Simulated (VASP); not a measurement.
A run of VASP 6.6.1 is set up as follows.

Contents of run.py:

```python
from ase.calculators.vasp import Vasp
from ase.dft.bandgap import bandgap
from ase.io import read

atoms = read('POSCAR')
atoms.set_initial_magnetic_moments([1.0, 0.0, 0.0])
calc = Vasp(
    directory='calc',
    xc='rpbe',
    pp='PBE',
    setups={'base': 'minimal', 'Ni': '_GW', 'O': '_GW'},
    prec='Accurate',
    encut=550,
    ediff=1e-06,
    ismear=0,
    sigma=0.05,
    lreal=False,
    lasph=True,
    nelm=100,
    algo='Normal',
    isif=2,
    lwave=False,
    lcharg=True,
    ispin=2,
    lorbit=11,
    lmaxmix=4,
    lelf=True,
    lvhar=True,
    kpts=[11, 11, 6],
    gamma=True,
    nbands=22,
)
atoms.calc = calc

print('energy (eV):', atoms.get_potential_energy())
print('free energy (eV):', atoms.get_potential_energy(force_consistent=True))
print('forces (eV/A):')
print(atoms.get_forces())
print('stress (eV/A^3, Voigt):', atoms.get_stress())
print('Fermi level (eV):', calc.get_fermi_level())
print('moment (muB):', atoms.get_magnetic_moment())
print('site moments (muB):', atoms.get_magnetic_moments())
gap, top, bottom = bandgap(calc)
print('band gap (eV):', gap, 'from (spin, k, band)', top, 'to', bottom)
```

Contents of POSCAR:

```
NiO2
1.0
    2.7987818650      0.0000000000      0.0000000000
   -1.3993909325      2.4238161948      0.0000000000
    0.0000000000      0.0000000000      4.6182730000
Ni O
1 2
Direct
    0.0000000000      0.0000000000      0.5000000000
    0.3333333333      0.6666666667      0.2939610000
    0.6666666667      0.3333333333      0.7060390000
```

Potentials or basis: VASP PAW PBE potentials, release 64 (Ni_GW, O_GW).

Run with:

```sh
$ python run.py
```

(1) Estimate the largest force.

(2) Estimate the pressure.

(3) Predict the band gap on the k mesh.

(4) Predict the net moment.

## Answers

(1) 0.173 eV/Å.

(2) 7.0 GPa.

(3) 0.99 eV, indirect (least direct gap 1.24 eV).

(4) 0.00 μB per cell.

Caveat: the PAW data sets were made with another functional, which shifts forces and pressure a little; an odd mesh through Γ misses points on the zone boundary, where band edges often lie.

Time and hardware: the RPBE single point behind this (3 atoms in its input) took 85 s on one MPI rank of Intel Xeon Platinum 8488C (Sapphire Rapids). The host was shared with other jobs, which can slow a run.
